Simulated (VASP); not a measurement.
The system is SnPbS2.

```xyz
8
Lattice="4.0999 0.0000 0.0000 0.0000 4.4254 0.0000 0.0000 0.0000 11.7017" Properties=species:S:1:pos:R:3 pbc="T T T"
Sn    2.0500    1.6380    4.3644
Sn    2.0500    2.7874   10.2152
Pb    0.0000    0.6193    7.2260
Pb    0.0000    3.8061    1.3752
S     0.0000    1.0709   10.0101
S     0.0000    3.3545    4.1592
S     2.0500    1.2671    1.8030
S     2.0500    3.1582    7.6539
```

The cell comes from a database or a generator and needn't be the stable form of this composition.

- Program: VASP 6.6.1
- Task: relaxation of cell and atoms
- Functional: LDA
- Potentials or basis: VASP PAW LDA potentials, release 64 (Sn_d, Pb_d, S)
- Cutoff: 600 eV
- k mesh: 8 × 6 × 4
- Occupations: gaussian, width 0.03 eV
- Spin: no spin polarisation

At the start: pressure -4.3 GPa; volume 26.54 Å³/atom.

**Question.** How do energy, volume and symmetry change on relaxing?

**Answer.** Over 18 steps the energy falls by 41.4 meV/atom and the volume is 23.60 Å³/atom (-11.1 %); space group Pmc2_1 (No. 26, to 0.05 Å).

Step by step:
```
step  energy change (eV)  largest force (eV/Å)  pressure (GPa)  volume (Å³)
   1              0.0000                0.2402           -4.33       212.31
   2             -0.1899                0.6884            1.94       191.01
   3             -0.2287                0.4092           -0.14       196.81
   4             -0.2621                0.2652           -0.10       194.91
   5             -0.3010                0.1943            0.25       189.46
   6             -0.3185                0.1854           -0.16       189.26
   7             -0.3185                0.1861           -0.17       189.26
   8             -0.3271                0.0787            0.19       188.21
   9             -0.3280                0.0631            0.37       187.72
  10             -0.3290                0.0551           -0.31       189.50
  11             -0.3303                0.0302           -0.03       188.73
  12             -0.3303                0.0301           -0.01       188.71
  13             -0.3306                0.0246           -0.01       188.70
  14             -0.3310                0.0130            0.02       188.68
  15             -0.3310                0.0148            0.02       188.67
  16             -0.3312                0.0136           -0.07       188.90
  17             -0.3312                0.0138           -0.06       188.88
  18             -0.3313                0.0091           -0.03       188.76
```

Final structure:
```cif
data_structure
_symmetry_space_group_name_H-M 'P 1'
_symmetry_Int_Tables_number 1
_cell_length_a 4.0301
_cell_length_b 4.1772
_cell_length_c 11.2130
_cell_angle_alpha 90.000
_cell_angle_beta 90.000
_cell_angle_gamma 90.000
_cell_volume 188.76
loop_
_atom_site_label
_atom_site_type_symbol
_atom_site_fract_x
_atom_site_fract_y
_atom_site_fract_z
_atom_site_occupancy
Sn1 Sn 0.50000 0.36306 0.37576 1
Sn2 Sn 0.50000 0.63694 0.87576 1
Pb1 Pb 0.00000 0.15137 0.61328 1
Pb2 Pb 0.00000 0.84863 0.11328 1
S1 S 0.00000 0.22437 0.86083 1
S2 S 0.00000 0.77563 0.36083 1
S3 S 0.50000 0.29965 0.15014 1
S4 S 0.50000 0.70035 0.65014 1
```

The LDA cell relaxation behind this (8 atoms in its input) needed 26 min (wall time) on 4 MPI ranks of Intel Xeon Platinum 8488C (Sapphire Rapids). Command: `mpirun -np 4 vasp_std > vasp.out`. The host was shared, so the time is rough.
